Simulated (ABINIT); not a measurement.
# ZrPbO3 (Pm-3m) in ABINIT: reference runs

Reference runs on ZrPbO3: the cell as given and a disturbed copy.

Program: ABINIT 10.8.3 (patched build). These are calculated values, not measurements. Logs are shortened: lines on timing, memory, paths and dates and some standing lists are left out, and cuts for length are marked. The log counts tension as positive stress, the text compression.

### Step 1. Starting point

The structure is cubic, space group Pm-3m (No. 221). Conventional cell: a = 4.209 Å, b = 4.209 Å, c = 4.209 Å, α = 90.00°, β = 90.00°, γ = 90.00°. Pb (site symmetry m-3m) has 12 O at 2.98 Å as nearest neighbours. Around Zr (site symmetry m-3m) lie 6 O at 2.10 Å. Around O (site symmetry 4/mmm) lie 2 Zr at 2.10 Å.

The cell is a database's computed one.

### Step 2. Single point, PBE

Input file run.abi:

```
# Pseudopotentials
pp_dirpath "./"
pseudos "Pb.GGA_PBE-JTH.xml, Zr.GGA_PBE-JTH.xml, O.GGA_PBE-JTH.xml"

# Structure
structure "poscar:POSCAR"
natom 5

# Plane-wave basis
ecut 23.0
pawecutdg 45.0

# k points
kptopt 1
ngkpt 6 6 6
nshiftk 1
shiftk 0.0 0.0 0.0

# Exchange and correlation
ixc 11

# Bands and occupations
nband 27
occopt 3
tsmear 0.05 eV

# SCF cycle
nstep 100
tolvrs 1.0e-9

# Output
iomode 3
prtwf 0
prtden 0
prteig 0
prtebands 0
```

Input file POSCAR:

```
ZrPbO3
1.0
    4.2089330000      0.0000000000      0.0000000000
    0.0000000000      4.2089330000      0.0000000000
    0.0000000000      0.0000000000      4.2089330000
Pb Zr O
1 1 3
Direct
    0.5000000000      0.5000000000      0.5000000000  Pb
    0.0000000000      0.0000000000      0.0000000000  Zr
    0.0000000000      0.5000000000      0.0000000000  O
    0.0000000000      0.0000000000      0.5000000000  O
    0.5000000000      0.0000000000      0.0000000000  O
```

Potentials or basis: JTH PAW PBE v2.0.

Run with:

```sh
abinit run.abi > log 2>&1
```

run.abo:

```text
.Version 10.8.3 of ABINIT
 Symmetries : space group Pm -3 m (#221); Bravais cP (primitive cubic)
================================================================================
 Values of the parameters that define the memory need of the present run
     intxc =       0    ionmov =       0      iscf =      17    lmnmax =      18
     lnmax =       6     mgfft =      36  mpssoang =       3    mqgrid =    3001
     natom =       5  nloc_mem =       2    nspden =       1   nspinor =       1
    nsppol =       1      nsym =      48    n1xccc =       1    ntypat =       3
    occopt =       3   xclevel =       2
       mpw =        2672          nfft =       46656          nkpt =          20
 PAW method is used; the additional fine FFT grid is defined by:
   mgfftf=        50    nfftf =    125000
================================================================================
================================================================================

--------------------------------------------------------------------------------
------------- Echo of variables that govern the present computation ------------
--------------------------------------------------------------------------------
 -outvars: echo values of preprocessed input variables --------
            acell      1.0000000000E+00  1.0000000000E+00  1.0000000000E+00 Bohr
              amu      2.07200000E+02  9.12240000E+01  1.59994000E+01
             ecut      2.30000000E+01 Hartree
              ixc          11
         kptrlatt        6    0    0      0    6    0      0    0    6
          kptrlen      4.77223839E+01
            natom           5
            nband          27
            ngfft          36      36      36
          ngfftdg          50      50      50
             nkpt          20
            nstep         100
             nsym          48
           ntypat           3
           occopt           3
        pawecutdg      4.50000000E+01 Hartree
         pawxcdev           0
           prtden           0
        prtebands           0
           prteig           0
            prtwf           0
            rprim      7.9537306523E+00  0.0000000000E+00  0.0000000000E+00
                       0.0000000000E+00  7.9537306523E+00  0.0000000000E+00
                       0.0000000000E+00  0.0000000000E+00  7.9537306523E+00
          spgroup         221
           tolvrs      1.00000000E-09
           tsmear      1.83746611E-03 Hartree
            typat      1  2  3  3  3
           useylm           1
           xangst      2.1044665000E+00  2.1044665000E+00  2.1044665000E+00
                       0.0000000000E+00  0.0000000000E+00  0.0000000000E+00
                       0.0000000000E+00  2.1044665000E+00  0.0000000000E+00
                       0.0000000000E+00  0.0000000000E+00  2.1044665000E+00
                       2.1044665000E+00  0.0000000000E+00  0.0000000000E+00
            xcart      3.9768653261E+00  3.9768653261E+00  3.9768653261E+00
                       0.0000000000E+00  0.0000000000E+00  0.0000000000E+00
                       0.0000000000E+00  3.9768653261E+00  0.0000000000E+00
                       0.0000000000E+00  0.0000000000E+00  3.9768653261E+00
                       3.9768653261E+00  0.0000000000E+00  0.0000000000E+00
[... 201 lines left out ...]
  -0.36330   -0.36330   -0.35603   -0.35603   -0.01319    0.13038    0.13038    0.13038
   0.18530    0.18530    0.18530    0.20296    0.20296    0.20296    0.35283    0.35283
   0.35283    0.44588    0.44588
      occupation numbers for kpt#   1
   2.00000    2.00000    2.00000    2.00000    2.00000    2.00000    2.00000    2.00000
   2.00000    2.00000    2.00000    2.00000    2.00000    2.00000    2.00000    2.00000
   2.00000    2.00000    2.00000    2.00000    2.00000    2.00000    0.00000    0.00000
   0.00000    0.00000    0.00000
 prteigrs : prtvol=0 or 1, do not print more k-points.

--- !EnergyTerms
iteration_state     : {dtset: 1, }
comment             : Components of total free energy in Hartree
kinetic             :  3.98713957171317E+01
hartree             :  3.67856226751722E+01
xc                  : -1.81619566489863E+01
Ewald energy        : -1.25816305748616E+02
psp_core            :  4.62765165244919E+00
local_psp           : -1.31337285635750E+02
PAW spherical_terms :  3.66533791204046E+01
internal            : -1.57377498868195E+02
'-kT*entropy'       : -7.35429297221499E-13
total_energy        : -1.57377498868196E+02
total_energy_eV     : -4.28245990812892E+03
...

--- !EnergyTermsDC
iteration_state     : {dtset: 1, }
comment             : '"Double-counting" decomposition of free energy'
band_energy         : -1.04435634258778E+01
Ewald energy        : -1.25816305748616E+02
psp_core            :  4.62765165244919E+00
xc_dc               : -3.30494467001780E+01
PAW spherical_terms :  7.30416862782966E+00
internal            : -1.57377495594393E+02
'-kT*entropy'       : -7.35429297221499E-13
total_energy_dc     : -1.57377495594394E+02
total_energy_dc_eV  : -4.28245981904423E+03
...

--- !EnergyTermsWithPAWCore
iteration_state     : {dtset: 1, }
comment             : 'Components of total free energy, including PAW core contributions'
Total energy        : -2.47068360187690E+04
Total energy DC     : -2.47068360154952E+04
Total energy (eV)   : -6.72307257822838E+05
Total energy DC (eV): -6.72307257733754E+05
...

 Cartesian components of stress tensor (hartree/bohr^3)
  sigma(1 1)=  9.50277685E-05  sigma(3 2)=  0.00000000E+00
  sigma(2 2)=  9.50277685E-05  sigma(3 1)=  0.00000000E+00
  sigma(3 3)=  9.50277685E-05  sigma(2 1)=  0.00000000E+00

-Cartesian components of stress tensor (GPa)         [Pressure= -2.7958E+00 GPa]
- sigma(1 1)=  2.79581348E+00  sigma(3 2)=  0.00000000E+00
- sigma(2 2)=  2.79581348E+00  sigma(3 1)=  0.00000000E+00
- sigma(3 3)=  2.79581348E+00  sigma(2 1)=  0.00000000E+00

== END DATASET(S) ==============================================================
================================================================================

 -outvars: echo values of variables after computation  --------
            acell      1.0000000000E+00  1.0000000000E+00  1.0000000000E+00 Bohr
           etotal     -1.5737749559E+02
            fcart     -0.0000000000E+00 -0.0000000000E+00 -0.0000000000E+00
                      -0.0000000000E+00 -0.0000000000E+00 -0.0000000000E+00
                      -0.0000000000E+00 -0.0000000000E+00 -0.0000000000E+00
                      -0.0000000000E+00 -0.0000000000E+00 -0.0000000000E+00
                      -0.0000000000E+00 -0.0000000000E+00 -0.0000000000E+00
            rprim      7.9537306523E+00  0.0000000000E+00  0.0000000000E+00
                       0.0000000000E+00  7.9537306523E+00  0.0000000000E+00
                       0.0000000000E+00  0.0000000000E+00  7.9537306523E+00
           strten      9.5027768540E-05  9.5027768540E-05  9.5027768540E-05
                       0.0000000000E+00  0.0000000000E+00  0.0000000000E+00
           xangst      2.1044665000E+00  2.1044665000E+00  2.1044665000E+00
                       0.0000000000E+00  0.0000000000E+00  0.0000000000E+00
                       0.0000000000E+00  2.1044665000E+00  0.0000000000E+00
                       0.0000000000E+00  0.0000000000E+00  2.1044665000E+00
                       2.1044665000E+00  0.0000000000E+00  0.0000000000E+00
             xred      5.0000000000E-01  5.0000000000E-01  5.0000000000E-01
                       0.0000000000E+00  0.0000000000E+00  0.0000000000E+00
                       0.0000000000E+00  5.0000000000E-01  0.0000000000E+00
                       0.0000000000E+00  0.0000000000E+00  5.0000000000E-01
                       5.0000000000E-01  0.0000000000E+00  0.0000000000E+00
 Calculation completed.
```

Wall time 1.9 min (1 thread of Arm Neoverse V1, shared host); peak memory 0.16 GiB.

Results:

```
Free energy                                           : -4282.4598 eV
Pressure                                              : -2.8 GPa
Band gap on the k mesh                                : 2.28 eV, indirect (least direct gap 2.42 eV)
Valence electrons inside the program's atomic spheres : Pb 11.21; Zr 8.94; O 4.54
```

Levels at points of the mesh, in eV from the valence-band top:
| k point | band 19 | band 20 | band 21 | band 22 | band 23 | band 24 | band 25 | band 26 |
| --- | --- | --- | --- | --- | --- | --- | --- | --- |
| (0.00, 0.00, 0.00) | -0.95 | -0.47 | -0.47 | -0.47 | 3.61 | 3.61 | 3.61 | 6.14 |
| (0.50, 0.00, 0.00) | -1.17 | -0.49 | -0.49 | -0.15 | 2.28 | 3.66 | 4.88 | 4.88 |
| (0.50, 0.50, 0.00) | -1.95 | -1.66 | -0.88 | 0.00 | 4.18 | 4.25 | 4.25 | 5.65 |
| (0.50, 0.50, 0.50) | -3.48 | -0.02 | -0.02 | -0.02 | 5.42 | 5.42 | 5.42 | 6.88 |

Caveat: spin-orbit coupling is left out, which as a rule narrows the gap of such compounds by several tenths of an eV.

### Step 3. Single point, PBE (atoms moved at random, drawn with an rms of 0.05 Å)

Changes to run.abi since step 2:

```diff
@@ -5,4 +5,20 @@
 # Structure
-structure "poscar:POSCAR"
+acell 4.208933 4.208933 4.208933 Angstrom
+rprim
+     1.0000000000     0.0000000000     0.0000000000
+     0.0000000000     1.0000000000     0.0000000000
+     0.0000000000     0.0000000000     1.0000000000
+ntypat 3
+znucl 82 40 8
 natom 5
+typat 1 2 3 3 3
+xred
+     0.4993850000     0.5004190000     0.5008420000
+    -0.0035340000     0.0046210000     0.0046540000
+    -0.0080400000     0.4988020000     0.0024560000
+     0.0108310000     0.0091920000     0.4891450000
+     0.5001100000     0.0032170000     0.0090990000
+chkprim 0
+chksymtnons 0
+tolsym 1.0e-6
 
@@ -33,4 +49,8 @@
 prtwf 0
-prtden 0
 prteig 0
 prtebands 0
+prtvol 2
+prtden 1
+prtvha 1
+prtvclmb 1
+prtpot 1
```

Potentials or basis: JTH PAW PBE v2.0.

Run with:

```sh
abinit run.abi > log 2>&1
```

run.abo:

```text
.Version 10.8.3 of ABINIT
 Symmetries : space group P1 (#  1); Bravais aP (primitive triclinic)
================================================================================
 Values of the parameters that define the memory need of the present run
     intxc =       0    ionmov =       0      iscf =      17    lmnmax =      18
     lnmax =       6     mgfft =      36  mpssoang =       3    mqgrid =    3001
     natom =       5  nloc_mem =       2    nspden =       1   nspinor =       1
    nsppol =       1      nsym =       1    n1xccc =       1    ntypat =       3
    occopt =       3   xclevel =       2
       mpw =        2672          nfft =       46656          nkpt =         112
 PAW method is used; the additional fine FFT grid is defined by:
   mgfftf=        50    nfftf =    125000
================================================================================
================================================================================

--------------------------------------------------------------------------------
------------- Echo of variables that govern the present computation ------------
[... 1977 lines left out ...]

 -outvars: echo values of variables after computation  --------
            acell      7.9537306523E+00  7.9537306523E+00  7.9537306523E+00 Bohr
           etotal     -1.5737629929E+02
            fcart     -1.0630643517E-03 -1.1080265506E-03 -1.5070212611E-03
                       1.9310969645E-03 -3.1114922552E-03 -7.1441439686E-03
                       4.8881289257E-04  6.4047651967E-03 -3.4886826679E-03
                      -5.6039131490E-04 -1.2901027719E-03  1.6048967225E-02
                      -7.9645419048E-04 -8.9514361890E-04 -3.9091193269E-03
           strten      8.6463052559E-05  8.7827610387E-05  7.5404033292E-05
                       1.3986200984E-06  2.4264804939E-07  6.4803276864E-07
           xangst      2.1018780062E+00  2.1062300429E+00  2.1080104216E+00
                      -1.4874369222E-02  1.9449479393E-02  1.9588374182E-02
                      -3.3839821320E-02  2.0994241983E+00  1.0337139448E-02
                       4.5586953323E-02  3.8688512136E-02  2.0587785323E+00
                       2.1049294826E+00  1.3540137461E-02  3.8297081367E-02
             xred      4.9938500000E-01  5.0041900000E-01  5.0084200000E-01
                      -3.5340000000E-03  4.6210000000E-03  4.6540000000E-03
                      -8.0400000000E-03  4.9880200000E-01  2.4560000000E-03
                       1.0831000000E-02  9.1920000000E-03  4.8914500000E-01
                       5.0011000000E-01  3.2170000000E-03  9.0990000000E-03
 Calculation completed.
```

Run time: 8.2 min. Hardware: 1 thread of Arm Neoverse V1, shared host; peak memory 0.34 GiB.

Results:

| Item | Value |
| --- | --- |
| Free energy | -4282.4273 eV |
| Pressure | -2.4 GPa |
| Largest force | 0.828 eV/Å |
| Band gap on the k mesh | 2.27 eV, indirect (least direct gap 2.42 eV) |
| Valence electrons inside the program's atomic spheres | Pb 11.21; Zr 8.96; O 4.54, 4.55 |

Forces on the atoms (eV/Å):
```
Pb  -0.055 -0.057 -0.077
Zr   0.099 -0.160 -0.367
O    0.025  0.329 -0.179
O   -0.029 -0.066  0.825
O   -0.041 -0.046 -0.201
```

Stress tensor (GPa, compression positive):
```
-2.54 -0.02 -0.01
-0.02 -2.58 -0.04
-0.01 -0.04 -2.22
```

Caveat: spin-orbit coupling is left out, which as a rule narrows the gap of such compounds by several tenths of an eV. A k mesh can miss the band edges.
